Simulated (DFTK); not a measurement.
ScF3:

```
Sc F
1.0
     4.01245    0.00000    0.00000
     0.00000    4.01245    0.00000
     0.00000    0.00000    4.01245
Sc F
1 3
Cartesian
  0.0000 0.0000 0.0000
  0.0000 0.0000 2.0062
  0.0000 2.0062 0.0000
  2.0062 0.0000 0.0000
```

- Program: DFTK 0.8.2
- Task: single point
- Functional: PBE
- Potentials or basis: dojo.nc.sr.pbe.v0_4_1.standard.upf (PBE)
- Cutoff: 1143 eV
- k mesh: 7 × 7 × 7
- Occupations: fermi-dirac, width 0.05 eV
- Spin: no spin polarisation

On this cell: pressure 3.4 GPa; largest force zero by symmetry; band gap on the k mesh 6.40 eV, indirect (least direct gap 6.90 eV).

The same run follows on a disturbed copy (atoms moved at random, drawn with an rms of 0.05 Å):

```
Sc F
1.0
     4.01245    0.00000    0.00000
     0.00000    4.01245    0.00000
     0.00000    0.00000    4.01245
Sc F
1 3
Cartesian
  -0.0105 -0.0162 0.0346
  0.0024 0.0059 2.0802
  0.0509 2.0571 0.0018
  1.9979 0.0226 -0.0224
```

Problem. What does the disturbed cell give?

Solution. The energy moves by +11.5 meV/atom; pressure 3.8 GPa; largest force 0.771 eV/Å; band gap on the k mesh 6.42 eV, indirect (least direct gap 6.93 eV).

Forces on the atoms (eV/Å):
```
Sc   0.020  0.626  0.357
F   -0.040  0.073 -0.660
F   -0.084 -0.754  0.138
F    0.104  0.054  0.166
```

Stress tensor (GPa, compression positive):
```
 3.39 -0.06  0.00
-0.06  4.25 -0.03
 0.00 -0.03  3.73
```

Caveats: an odd mesh through Γ misses points on the zone boundary, where band edges often lie.

Time and hardware: of two timed runs behind this (PBE single point; inputs of 4 atoms), the shorter needed 3.2 min of wall time and the longer 42 min, on one thread of Intel Xeon Platinum 8375C (Ice Lake). Launch command: `julia --threads=1 run.jl`. The hosts were shared with other jobs.
